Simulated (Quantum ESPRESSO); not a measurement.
# TmSb (Fm-3m) in Quantum ESPRESSO: a series of runs

One crystal, TmSb, is run at these levels: LDA; tasks: single point, equation of state.

Program: Quantum ESPRESSO 7.5. These are calculated values, not measurements. Logs are shortened: lines on timing, memory, paths and dates and some standing lists are left out, and cuts for length are marked.

### 1 Starting point

The structure is cubic, space group Fm-3m (No. 225). Conventional cell: a = 6.105 Å, b = 6.105 Å, c = 6.105 Å, α = 90.00°, β = 90.00°, γ = 90.00°. Tm (site symmetry m-3m) is surrounded by 6 Sb at 3.05 Å. Sb (site symmetry m-3m) is surrounded by 6 Tm at 3.05 Å.

### 2 Single point, LDA, collinear spin, ferromagnetic start, 26.74 Å³/atom

Input file pw.in:

```
&CONTROL
  calculation = 'scf'
  prefix = 'pwscf'
  outdir = './tmp'
  pseudo_dir = './pseudo'
  tprnfor = .true.
  tstress = .true.
  disk_io = 'nowf'
/
&SYSTEM
  ibrav = 0
  nat = 2
  ntyp = 2
  ecutwfc = 55
  ecutrho = 440
  nbnd = 30
  input_dft = 'pz'
  occupations = 'smearing'
  smearing = 'fd'
  degauss = 0.00367493
  nspin = 2
  starting_magnetization(1) = 0.087
  starting_magnetization(2) = 0
/
&ELECTRONS
  conv_thr = 4d-10
  electron_maxstep = 120
  mixing_beta = 0.3
/
ATOMIC_SPECIES
Tm   168.9342 Tm.paw.z_23.atompaw.wentzcovitch.v1.2.upf
Sb   121.7600 sb_pbe_v1.4.uspp.F.UPF
CELL_PARAMETERS angstrom
   0.0000000000    2.9903825141    2.9903825141
   2.9903825141    0.0000000000    2.9903825141
   2.9903825141    2.9903825141    0.0000000000
ATOMIC_POSITIONS crystal
Tm     0.5000000000    0.5000000000    0.5000000000
Sb     0.0000000000    0.0000000000    0.0000000000
K_POINTS automatic
8 8 8 0 0 0
```

Potentials or basis: SSSP 1.3 efficiency PBE.

The run is started by

```bash
OMP_NUM_THREADS=1 pw.x -in pw.in > pw.out
```

pw.out:

```text
This program is part of the open-source Quantum ESPRESSO suite
     for quantum simulation of materials; please cite
         "P. Giannozzi et al., J. Phys.:Condens. Matter 21 395502 (2009);
         "P. Giannozzi et al., J. Phys.:Condens. Matter 29 465901 (2017);
         "P. Giannozzi et al., J. Chem. Phys. 152 154105 (2020);
     in publications or presentations arising from this work. More details at

     file Tm.paw.z_23.atompaw.wentzcovitch.v1.2.upf: wavefunction(s)  6S 0P 5D 0D 4F 0F renormalized

     IMPORTANT: XC functional enforced from input :
     Exchange-correlation= PZ
                           (   1   1   0   0   0   0   0)
     Any further DFT definition will be discarded
     Please, verify this is what you really want

     Message from routine setup:
     using ibrav=0 with symmetry is DISCOURAGED, use correct ibrav instead

     G-vector sticks info
     --------------------
     sticks:   dense  smooth     PW     G-vecs:    dense   smooth      PW
     Sum        1945     955    295                56233    19795    3287

     Using Slab Decomposition

     bravais-lattice index     =            0
     lattice parameter (alat)  =       7.9917  a.u.
     unit-cell volume          =     360.9166 (a.u.)^3
     number of atoms/cell      =            2
     number of atomic types    =            2
     number of electrons       =        38.00
     number of Kohn-Sham states=           30
     kinetic-energy cutoff     =      55.0000  Ry
     charge density cutoff     =     440.0000  Ry
     scf convergence threshold =      4.0E-10
     mixing beta               =       0.3000
     number of iterations used =            8  plain     mixing
     Exchange-correlation= PZ
                           (   1   1   0   0   0   0   0)

     celldm(1)=   7.991726  celldm(2)=   0.000000  celldm(3)=   0.000000
     celldm(4)=   0.000000  celldm(5)=   0.000000  celldm(6)=   0.000000

     crystal axes: (cart. coord. in units of alat)
               a(1) = (   0.000000   0.707107   0.707107 )
               a(2) = (   0.707107   0.000000   0.707107 )
               a(3) = (   0.707107   0.707107   0.000000 )

     reciprocal axes: (cart. coord. in units 2 pi/alat)
               b(1) = ( -0.707107  0.707107  0.707107 )
               b(2) = (  0.707107 -0.707107  0.707107 )
               b(3) = (  0.707107  0.707107 -0.707107 )

     PseudoPot. # 1 for Tm read from file:
     Tm.paw.z_23.atompaw.wentzcovitch.v1.2.upf
     Pseudo is Projector augmented-wave + core cor, Zval = 23.0
     Generated using ATOMPAW code
     Shape of augmentation charge: BESSEL
     Using radial grid of 1116 points,  8 beta functions with:
                l(1) =   0
                l(2) =   0
                l(3) =   1
                l(4) =   1
                l(5) =   2
                l(6) =   2
                l(7) =   3
                l(8) =   3
     Q(r) pseudized with 0 coefficients

     PseudoPot. # 2 for Sb read from file:
     sb_pbe_v1.4.uspp.F.UPF
     Pseudo is Ultrasoft + core correction, Zval = 15.0
     Generated by new atomic code, or converted to UPF format
     Using radial grid of  891 points,  6 beta functions with:
                l(1) =   0
                l(2) =   0
                l(3) =   1
                l(4) =   1
                l(5) =   2
                l(6) =   2
     Q(r) pseudized with  8 coefficients,  rinner =    1.350   1.350   1.350
                                                       1.350   1.350

     atomic species   valence    mass     pseudopotential
     Tm               23.00   168.93420     Tm( 1.00)
     Sb               15.00   121.76000     Sb( 1.00)

     Starting magnetic structure
     atomic species   magnetization
     Tm              0.087
     Sb              0.000

     48 Sym. Ops., with inversion, found

   Cartesian axes

     site n.     atom                  positions (alat units)
         1        Tm     tau(   1) = (   0.7071068   0.7071068   0.7071068  )
[... 38 lines left out ...]
    11.2189  11.3128  11.4897  11.6652  14.2293  16.1176  17.5068  17.7498
    17.9605  19.7787  23.0872  23.8064  24.8031  25.4552

          k =-0.7071 0.3536 0.0000 (  2488 PWs)   bands (ev):

   -37.8307 -15.1524 -15.1411 -15.1019 -15.1019 -15.0955 -11.0162 -11.0162
   -10.9684   4.1083  10.3197  10.3915  10.3915  11.1950  11.1950  11.2181
    11.2181  11.2382  11.3128  11.3562  16.0686  16.0686  16.2186  17.9636
    18.5365  21.5130  22.4743  22.8595  22.8595  26.2137

 ------ SPIN DOWN ----------

          k = 0.0000 0.0000 0.0000 (  2445 PWs)   bands (ev):

   -37.2745 -15.1387 -15.1387 -15.0999 -15.0999 -15.0999 -10.5423 -10.5423
   -10.5423   2.4206  11.9463  11.9463  11.9463  12.2083  12.3190  12.3190
    12.3190  14.2902  14.2902  14.2902  14.6896  14.6896  14.6896  15.6708
    15.6708  17.3019  20.0528  25.6502  25.6502  25.6502

          k = 0.0884 0.0884-0.0884 (  2508 PWs)   bands (ev):

   -37.2741 -15.1408 -15.1408 -15.0999 -15.0993 -15.0993 -10.5629 -10.5393
   -10.5393   2.6189  11.6919  11.9120  11.9120  12.2102  12.3074  12.3074
    12.3195  12.9503  13.4015  13.4015  15.0376  15.0376  15.2002  16.7629
    16.7629  18.4497  20.6831  23.8261  24.7319  24.7319
[... 120 lines left out ...]
          k = 0.0000-0.5303 0.5303 (  2482 PWs)   bands (ev):

   -37.2704 -15.1437 -15.1394 -15.1001 -15.0936 -15.0923 -10.6339 -10.6125
   -10.5598   4.0989  10.0145  10.1820  11.5189  12.2277  12.2346  12.2570
    12.2637  12.2820  12.2826  12.5122  14.4382  17.2681  17.4535  17.9642
    18.3028  19.9672  22.5383  22.9968  24.8663  25.3003

          k =-0.7071 0.0000 0.0000 (  2466 PWs)   bands (ev):

   -37.2704 -15.1367 -15.1348 -15.1029 -15.0911 -15.0911 -10.6540 -10.5875
   -10.5875   3.8590   9.9447  11.7206  11.7206  12.2333  12.2599  12.2599
    12.2627  12.2824  12.7493  12.9067  12.9067  15.7291  16.8089  18.1112
    18.1112  19.7510  24.0159  25.3277  25.5333  25.5998

          k = 0.3536 0.1768 0.0000 (  2495 PWs)   bands (ev):

   -37.2721 -15.1506 -15.1405 -15.1003 -15.0960 -15.0959 -10.6106 -10.5715
   -10.5338   3.4876   9.8948  11.5288  11.6126  12.2203  12.2616  12.2789
    12.2920  12.3049  12.4321  12.5358  14.7937  16.5738  17.0215  17.2607
    18.9941  19.9845  22.1896  22.1960  23.9471  24.3991
[... 29 lines left out ...]
          k = 0.0000-0.3536 0.5303 (  2482 PWs)   bands (ev):

   -37.2706 -15.1490 -15.1401 -15.0974 -15.0970 -15.0926 -10.6282 -10.6110
   -10.5475   4.1508   9.4580  10.5710  11.1949  12.2236  12.2305  12.2549
    12.2681  12.2792  12.2861  12.3900  15.8328  16.2234  17.3343  17.9529
    19.1116  20.3761  22.2560  22.6970  23.9322  25.1747

          k =-0.7071 0.1768-0.0000 (  2480 PWs)   bands (ev):

   -37.2704 -15.1410 -15.1361 -15.1014 -15.0930 -15.0911 -10.6437 -10.5967
   -10.5794   3.9929  10.0641  11.0829  11.1671  12.2305  12.2458  12.2599
    12.2634  12.2824  12.3002  12.4862  14.3410  16.2234  17.6425  17.8867
    18.1144  19.9211  23.1491  23.9211  24.8941  25.5247

          k =-0.7071 0.3536 0.0000 (  2488 PWs)   bands (ev):

   -37.2704 -15.1465 -15.1362 -15.0974 -15.0974 -15.0911 -10.6197 -10.6197
   -10.5713   4.1402  10.4365  10.4587  10.4587  12.2270  12.2270  12.2628
    12.2689  12.2689  12.2823  12.3832  16.1749  16.1749  16.3321  18.1177
    18.6953  21.5908  22.6100  22.9567  22.9567  26.2944

     the Fermi energy is    12.3717 ev

!    total energy              =   -1114.20381441 Ry
     estimated scf accuracy    <          1.3E-11 Ry
     smearing contrib. (-TS)   =      -0.00948338 Ry
     internal energy E=F+TS    =   -1114.19433103 Ry

     The total energy is F=E-TS. E is the sum of the following terms:
     one-electron contribution =    -384.09019014 Ry
     hartree contribution      =     192.76116501 Ry
     xc contribution           =     -78.85236522 Ry
     ewald contribution        =    -372.40300348 Ry
     one-center paw contrib.   =    -471.60993720 Ry

     total magnetization       =     1.48 Bohr mag/cell
     absolute magnetization    =     1.48 Bohr mag/cell

     convergence has been achieved in  43 iterations

     Forces acting on atoms (cartesian axes, Ry/au):

     atom    1 type  1   force =     0.00000000    0.00000000   -0.00000000
     atom    2 type  2   force =    -0.00000000   -0.00000000    0.00000000

     Total force =     0.000000     Total SCF correction =     0.000000

     Computing stress (Cartesian axis) and pressure

          total   stress  (Ry/bohr**3)                   (kbar)     P=       13.53
   0.00009198  -0.00000000  -0.00000000           13.53       -0.00       -0.00
  -0.00000000   0.00009198  -0.00000000           -0.00       13.53       -0.00
  -0.00000000  -0.00000000   0.00009198           -0.00       -0.00       13.53

=------------------------------------------------------------------------------=
   JOB DONE.
=------------------------------------------------------------------------------=
```

It took 5 min on 1 thread of Intel Xeon Platinum 8488C (Sapphire Rapids), shared host; peak memory 0.65 GiB.

What came out:

| Item | Value |
| --- | --- |
| Free energy | -15159.5152 eV |
| Pressure | 1.4 GPa |
| Band gap on the k mesh | none (metal or under the smearing width) |
| Net moment | 1.48 μB per cell |
| Absolute moment | 1.48 μB per cell |
| Site moments | Tm +1.43; Sb +0.02 μB |
| Valence electrons inside the program's atomic spheres | Tm 20.95; Sb 13.16 |

Caveat: the potentials were made for another functional, which shifts forces and pressure; the magnetic or orbital state may not be the lowest; spin-orbit coupling is left out, which moves the levels of the heavy elements; without U or exact exchange the f levels are misplaced, which can close gaps and shift moments and volumes.

### 3 Single point, LDA, collinear spin, ferromagnetic start, 27.31 Å³/atom

Changes to pw.in since step 2:

```diff
@@ -33,5 +33,5 @@
 CELL_PARAMETERS angstrom
-   0.0000000000    2.9903825141    2.9903825141
-   2.9903825141    0.0000000000    2.9903825141
-   2.9903825141    2.9903825141    0.0000000000
+   0.0000000000    3.0114422397    3.0114422397
+   3.0114422397    0.0000000000    3.0114422397
+   3.0114422397    3.0114422397    0.0000000000
 ATOMIC_POSITIONS crystal
```

Potentials or basis: SSSP 1.3 efficiency PBE.

The run is started by

```bash
OMP_NUM_THREADS=1 pw.x -in pw.in > pw.out
```

Wall time 5.5 min (1 thread of Intel Xeon Platinum 8488C (Sapphire Rapids), shared host); peak memory 0.66 GiB.

The run converged. Its results:

```
Free energy                                           : -15159.5210 eV
Pressure                                              : 0.1 GPa
Band gap on the k mesh                                : none (metal or under the smearing width)
Net moment                                            : 1.49 μB per cell
Absolute moment                                       : 1.49 μB per cell
Site moments                                          : Tm +1.43; Sb +0.02 μB
Valence electrons inside the program's atomic spheres : Tm 20.96; Sb 13.20
```

Caveat: the potentials were made for another functional, which shifts forces and pressure; the magnetic or orbital state may not be the lowest; spin-orbit coupling is left out, which moves the levels of the heavy elements; without U or exact exchange the f levels are misplaced, which can close gaps and shift moments and volumes.

### 4 Single point, LDA, collinear spin, ferromagnetic start, 27.88 Å³/atom

Changes to pw.in since step 3:

```diff
@@ -33,5 +33,5 @@
 CELL_PARAMETERS angstrom
-   0.0000000000    3.0114422397    3.0114422397
-   3.0114422397    0.0000000000    3.0114422397
-   3.0114422397    3.0114422397    0.0000000000
+   0.0000000000    3.0322114632    3.0322114632
+   3.0322114632    0.0000000000    3.0322114632
+   3.0322114632    3.0322114632    0.0000000000
 ATOMIC_POSITIONS crystal
```

The run is started by

```bash
OMP_NUM_THREADS=1 pw.x -in pw.in > pw.out
```

Wall time 5.5 min (1 thread of Intel Xeon Platinum 8488C (Sapphire Rapids), shared host); peak memory 0.67 GiB.

The run converged. Its results:

- Free energy: -15159.5182 eV
- Pressure: -1.0 GPa
- Band gap on the k mesh: none (metal or under the smearing width)
- Net moment: 1.49 μB per cell
- Absolute moment: 1.49 μB per cell
- Site moments: Tm +1.43; Sb +0.02 μB
- Valence electrons inside the program's atomic spheres: Tm 20.97; Sb 13.23

Caveat: the potentials were made for another functional, which shifts forces and pressure; the magnetic or orbital state may not be the lowest; spin-orbit coupling is left out, which moves the levels of the heavy elements; without U or exact exchange the f levels are misplaced, which can close gaps and shift moments and volumes.

### 5 Single point, LDA, collinear spin, ferromagnetic start, 28.45 Å³/atom

Changes to pw.in since step 4:

```diff
@@ -33,5 +33,5 @@
 CELL_PARAMETERS angstrom
-   0.0000000000    3.0322114632    3.0322114632
-   3.0322114632    0.0000000000    3.0322114632
-   3.0322114632    3.0322114632    0.0000000000
+   0.0000000000    3.0527000000    3.0527000000
+   3.0527000000    0.0000000000    3.0527000000
+   3.0527000000    3.0527000000    0.0000000000
 ATOMIC_POSITIONS crystal
```

The run is started by

```bash
OMP_NUM_THREADS=1 pw.x -in pw.in > pw.out
```

Wall time 5.8 min (1 thread of Intel Xeon Platinum 8488C (Sapphire Rapids), shared host); peak memory 0.68 GiB.

The run converged. Its results:

```yaml
Free_energy: -15159.5077 eV
Pressure: -2.1 GPa
Band_gap_on_the_k_mesh: none (metal or under the smearing width)
Net_moment: 1.49 μB per cell
Absolute_moment: 1.49 μB per cell
Site_moments: Tm +1.43; Sb +0.03 μB
Valence_electrons_inside_the_program's_atomic_spheres: Tm 20.99; Sb 13.27
```

Caveat: the potentials were made for another functional, which shifts forces and pressure; the magnetic or orbital state may not be the lowest; spin-orbit coupling is left out, which moves the levels of the heavy elements; without U or exact exchange the f levels are misplaced, which can close gaps and shift moments and volumes.

### 6 Single point, LDA, collinear spin, ferromagnetic start, 29.02 Å³/atom

Changes to pw.in since step 5:

```diff
@@ -33,5 +33,5 @@
 CELL_PARAMETERS angstrom
-   0.0000000000    3.0527000000    3.0527000000
-   3.0527000000    0.0000000000    3.0527000000
-   3.0527000000    3.0527000000    0.0000000000
+   0.0000000000    3.0729171455    3.0729171455
+   3.0729171455    0.0000000000    3.0729171455
+   3.0729171455    3.0729171455    0.0000000000
 ATOMIC_POSITIONS crystal
```

Potentials or basis: SSSP 1.3 efficiency PBE.

The run is started by

```bash
OMP_NUM_THREADS=1 pw.x -in pw.in > pw.out
```

It took 5.8 min on 1 thread of Intel Xeon Platinum 8488C (Sapphire Rapids), shared host; peak memory 0.7 GiB.

Results (log left out):

```yaml
Free_energy: -15159.4904 eV
Pressure: -3.1 GPa
Band_gap_on_the_k_mesh: none (metal or under the smearing width)
Net_moment: 1.49 μB per cell
Absolute_moment: 1.49 μB per cell
Site_moments: Tm +1.43; Sb +0.03 μB
Valence_electrons_inside_the_program's_atomic_spheres: Tm 21.00; Sb 13.30
```

Caveat: the potentials were made for another functional, which shifts forces and pressure; the magnetic or orbital state may not be the lowest; spin-orbit coupling is left out, which moves the levels of the heavy elements; without U or exact exchange the f levels are misplaced, which can close gaps and shift moments and volumes.

### 7 Single point, LDA, collinear spin, ferromagnetic start, 29.59 Å³/atom

Changes to pw.in since step 6:

```diff
@@ -33,5 +33,5 @@
 CELL_PARAMETERS angstrom
-   0.0000000000    3.0729171455    3.0729171455
-   3.0729171455    0.0000000000    3.0729171455
-   3.0729171455    3.0729171455    0.0000000000
+   0.0000000000    3.0928717120    3.0928717120
+   3.0928717120    0.0000000000    3.0928717120
+   3.0928717120    3.0928717120    0.0000000000
 ATOMIC_POSITIONS crystal
```

The run is started by

```bash
OMP_NUM_THREADS=1 pw.x -in pw.in > pw.out
```

It took 5.8 min on 1 thread of Intel Xeon Platinum 8488C (Sapphire Rapids), shared host; peak memory 0.71 GiB.

Results (log left out):

```yaml
Free_energy: -15159.4669 eV
Pressure: -3.8 GPa
Band_gap_on_the_k_mesh: none (metal or under the smearing width)
Net_moment: 1.49 μB per cell
Absolute_moment: 1.49 μB per cell
Site_moments: Tm +1.43; Sb +0.03 μB
Valence_electrons_inside_the_program's_atomic_spheres: Tm 21.01; Sb 13.33
```

Caveat: the potentials were made for another functional, which shifts forces and pressure; the magnetic or orbital state may not be the lowest; spin-orbit coupling is left out, which moves the levels of the heavy elements; without U or exact exchange the f levels are misplaced, which can close gaps and shift moments and volumes.

### 8 Single point, LDA, collinear spin, ferromagnetic start, 30.15 Å³/atom

Changes to pw.in since step 7:

```diff
@@ -33,5 +33,5 @@
 CELL_PARAMETERS angstrom
-   0.0000000000    3.0928717120    3.0928717120
-   3.0928717120    0.0000000000    3.0928717120
-   3.0928717120    3.0928717120    0.0000000000
+   0.0000000000    3.1125720630    3.1125720630
+   3.1125720630    0.0000000000    3.1125720630
+   3.1125720630    3.1125720630    0.0000000000
 ATOMIC_POSITIONS crystal
```

The run is started by

```bash
OMP_NUM_THREADS=1 pw.x -in pw.in > pw.out
```

Run time: 5 min. Hardware: 1 thread of Intel Xeon Platinum 8488C (Sapphire Rapids), shared host; peak memory 0.72 GiB.

The run converged. Its results:

```
Free energy                                           : -15159.4377 eV
Pressure                                              : -4.6 GPa
Band gap on the k mesh                                : none (metal or under the smearing width)
Net moment                                            : 1.49 μB per cell
Absolute moment                                       : 1.49 μB per cell
Site moments                                          : Tm +1.43; Sb +0.03 μB
Valence electrons inside the program's atomic spheres : Tm 21.02; Sb 13.36
```

Caveat: the potentials were made for another functional, which shifts forces and pressure; the magnetic or orbital state may not be the lowest; spin-orbit coupling is left out, which moves the levels of the heavy elements; without U or exact exchange the f levels are misplaced, which can close gaps and shift moments and volumes.

### 9 Equation of state, LDA, collinear spin, ferromagnetic start

Potentials or basis: SSSP 1.3 efficiency PBE.

This step only gathers the single runs of the series.

Results:

```yaml
Equilibrium_volume: 27.40 Å³/atom
Bulk_modulus: 57 GPa
Pressure_derivative_of_the_bulk_modulus: 4.3
```

Energy against volume, from the lowest point:
```csv
volume (Å³/atom),energy (meV/atom)
26.741,2.92
27.310,0.00
27.879,1.39
28.448,6.65
29.017,15.31
29.586,27.08
30.155,41.65
```

Caveat: the potentials were made for another functional, which shifts forces and pressure; the magnetic or orbital state may not be the lowest; spin-orbit coupling is left out, which moves the levels of the heavy elements; without U or exact exchange the f levels are misplaced, which can close gaps and shift moments and volumes.
